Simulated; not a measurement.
EuMg2Sb2:

```xyz
5
Lattice="4.6950 0.0000 0.0000 -2.3475 4.0660 0.0000 0.0000 0.0000 7.7240" Properties=species:S:1:pos:R:3 pbc="T T T"
Eu    0.0000    0.0000    0.0000
Sb    0.0000    2.7107    1.9534
Sb    2.3475    1.3553    5.7706
Mg    2.3475    1.3553    2.8517
Mg    0.0000    2.7107    4.8723
```

Alike in all runs: program unnamed; functional PBE; potentials or basis built-in PAW; cutoff 420 eV (not typed: the program's choice for these potentials); k mesh 7 × 7 × 4; occupations fermi-dirac, width 0.05 eV.

Starts and where they ended:

```tsv
start	free energy over the lowest (meV/atom)	net moment (μB)	site or absolute moments (μB)	gap
collinear spin, random start of up to 3.66 μB	0.0	7.00	Eu +6.86; Sb -0.02; Mg -0.00	none (metal or under the smearing width)
no spin polarisation	1453.0	-	-	none (metal or under the smearing width)
collinear spin, ferromagnetic start of up to 7 μB	0.0	7.00	Eu +6.86; Sb -0.02; Mg -0.00	none (metal or under the smearing width)
```

Allowing spin polarisation gains 1453 meV/atom. A still lower state may exist.

Caveats: without U or exact exchange the f levels are misplaced, which can close gaps and shift moments and volumes; spin-orbit coupling is left out, which moves the levels of the heavy elements (some runs); a cell with one magnetic atom can't hold antiferromagnetic order, which such compounds often take (some runs); the magnetic or orbital state may not be the lowest (some runs).

Time and hardware: 3 timed runs behind this (PBE single point; inputs of 5 atoms) took 21 to 67 s of wall time each, on 2 threads of Arm Neoverse V1. Launch command: `dft run input.yaml --threads 2 --pin off --max-ram 5632MiB --backend cpu --events-out ev --progress --plain --runs-dir out`. The hosts were shared with other jobs. The program was a development build.
